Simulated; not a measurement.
## Ti3Sn (Cmcm): electronic heat capacity and spin susceptibility from the density of states

The calculation used DFT PBE, scalar-relativistic, plane waves, PAW.

Plane waves to 420 eV, a k mesh through Γ of 8×8×8 on the computed 8-atom cell and Gaussian smearing (0.10 eV); no spin polarisation.

Relaxed cell: Cmcm, a = 5.776 Å, b = 10.511 Å, c = 4.750 Å, α = 90.00°, β = 90.00°, γ = 90.00°, 8 atoms in the primitive cell. Whether it is the stable form of this composition wasn't checked.

The density of states at the Fermi level is 7.474 states/eV in the cell of 8 atoms (2 formula units; both spins, tetrahedra on a 12×12×12 mesh).

Problem. What Sommerfeld coefficient and Pauli susceptibility does this give?

Solution. Per formula unit N(E_F) = 3.737 states/eV. γ = (π²/3) k_B² N(E_F) N_A = 2.357 mJ/(mol K²) per state/eV, so γ = 8.8 mJ/(mol K²), a mole of formula units. χ_P = μ_B² N(E_F) N_A = 3.23×10⁻⁵ emu/mol per state/eV gives 12.1×10⁻⁵ emu/mol. This is the bare band result: a measured γ of the same phase is as a rule larger by a factor 1 + λ from phonons and spin fluctuations, the spin part of χ is larger by the Stoner factor, and a measured χ also holds orbital and core terms. N(E_F) at one energy is sensitive to the mesh where the density of states has sharp peaks.

Cost: 1 run of about 5.1 core-minutes, on Arm Neoverse V2 (shared hosts).